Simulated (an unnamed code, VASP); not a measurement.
This is a calculation of NiO2 for VASP 6.6.1.

INCAR

```
SYSTEM = NiO2
ALGO = Normal ; EDIFF = 1E-7
ENCUT = 520 ; GGA = PE
ISIF = 2 ; ISMEAR = -1
ISPIN = 2 ; LASPH = .True.
LCHARG = .False. ; LMAXMIX = 4
LORBIT = 11 ; LREAL = .False.
LWAVE = .False. ; MAGMOM = 1 0 0
NBANDS = 22 ; NELM = 100
PREC = Accurate ; SIGMA = 0.05
```

File KPOINTS:

```
k-points
0
Gamma
  11 11 6
  0 0 0
```

POSCAR

```
NiO2
1.0
    2.7609558516      0.0000000000      0.0000000000
   -1.3804779258      2.3910579062      0.0000000000
    0.0000000000      0.0000000000      4.5558562541
Ni O
1 2
Direct
    0.0000000000      0.0000000000      0.5000000000
    0.3333333333      0.6666666667      0.2939610000
    0.6666666667      0.3333333333      0.7060390000
```

Potentials or basis: VASP PAW PBE potentials, release 64 (Ni, O).

Run with:

```console
$ cat potpaw_PBE.64/Ni/POTCAR potpaw_PBE.64/O/POTCAR > POTCAR
$ mpirun -np 1 vasp_std > vasp.out
```

**Question.** Translate it to the unnamed code. Potentials there: unnamed-code PAW.

**Answer.** As run (the cutoff follows the program's own potentials):

The input input.yaml:

```yaml
crystal:
  lattice:
    - [2.7609558516, 0.0, 0.0]
    - [-1.3804779258, 2.3910579062, 0.0]
    - [0.0, 0.0, 4.5558562541]
  atoms:
    - { symbol: Ni, position: [0.0, 0.0, 0.5], spin: 1.0 }
    - { symbol: O, position: [0.3333333333, 0.6666666667, 0.293961] }
    - { symbol: O, position: [0.6666666667, 0.3333333333, 0.706039] }
hamiltonian:
  xc: pbe
  pseudopotentials: { kind: paw }
magnetization:
  spin_polarized: true
kpoints:
  mp_grid: { grid: [11, 11, 6] }
scf:
  occupations: { method: fermi_dirac, width: 0.05 }
output:
  forces: true
  stress: true
  eigenvalues: true
```

Potentials or basis: unnamed-code PAW.

The run is started by

```bash
$ dft run input.yaml --threads 1 --pin off --max-ram 3584MiB --backend cpu --events-out ev --progress --plain --runs-dir out
```

Both were run:

|  | VASP | unnamed code | unnamed code less VASP |
| --- | --- | --- | --- |
| gap on the k mesh at the Fermi level (eV) | 0.98 | 1.01 | +0.029 |
| least direct gap on the mesh (eV) | 1.26 | 1.29 | +0.033 |
| pressure (GPa) | 12.4 | 11.6 | -0.78 |
| largest component of the traceless stress (GPa) | 4.35 | 4.05 | -0.301 |
| rms of the force components (eV/Å) | 0.288 | 0.251 | -0.0371 |
| net moment per atom (μB) | 0.00 | 0.00 | 0.000 |

Atom by atom the forces differ by 0.037 eV/Å (rms over components). The two sets of potentials don't hold the same shells in valence.

Caveats: an odd mesh through Γ misses points on the zone boundary, where band edges often lie (VASP); odd divisions of the mesh miss points on the zone boundary, where band edges often lie, so the gap on the mesh can be too wide (unnamed code); the pressure holds a Pulay correction of +0.9 GPa for the finite cutoff (unnamed code); the starting moments weren't kept (unnamed code).

Time and hardware:

|  | VASP | unnamed code |
| --- | --- | --- |
| wall time | not given | 6.8 s |
| run on | 1 core | 1 thread |
| processor | Intel Xeon Platinum 8488C (Sapphire Rapids) | Intel Xeon at 2.3 GHz |
| launch command | `mpirun -np 1 vasp_std > vasp.out` | `dft run input.yaml --threads 1 --pin off --max-ram 3584MiB --backend cpu --events-out ev --progress --plain --runs-dir out` |

Each time is that of a single run on a shared host, so it is rough. A time includes anything else that the run computed. The unnamed code was a development build. These times show the scale of the cost.
